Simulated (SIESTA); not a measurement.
AlP:

```
P Al
1.0
     0.00000    2.72550    2.72550
     2.72550    0.00000    2.72550
     2.72550    2.72550    0.00000
P Al
1 1
Cartesian
  4.0882 4.0882 4.0882
  0.0000 0.0000 0.0000
```

Base run:

- Program: SIESTA 5.4.2
- Functional: BLYP
- Potentials or basis: PseudoDojo 0.4 standard (PBE files)
- Basis: DZP (energy shift 0.003 Ry)
- Grid cutoff: 500 Ry
- Energy shift: 0.003 Ry
- k mesh: 8 × 8 × 8
- Occupations: fermi-dirac, width 0.05 eV
- Spin: no spin polarisation

Its results: band gap on the k mesh 1.82 eV, indirect (least direct gap 3.78 eV); pressure 7.0 GPa.

Task: The run is repeated on the same cell with these changes: functional from BLYP to AM05; potentials or basis from PseudoDojo 0.4 standard (PBE files) to PseudoDojo 0.4 standard (PBEsol files). What comes out?

Result: Band gap on the k mesh 1.48 eV, indirect (least direct gap 3.59 eV); pressure 1.9 GPa.

Caveats: the potentials were made for another functional, which shifts forces and pressure; the basis of atomic orbitals isn't converged, which shifts pressures, moduli and gaps.

Wall time of the runs with 2 atoms in the input: BLYP band structure, 32 s; AM05 band structure, 36 s. They ran on one thread of Intel Xeon Platinum 8488C (Sapphire Rapids). Launch command of the longer: `siesta < AlP.fdf > AlP.out 2>&1`. This isn't a like-for-like benchmark. The hosts were shared, so the times are rough.
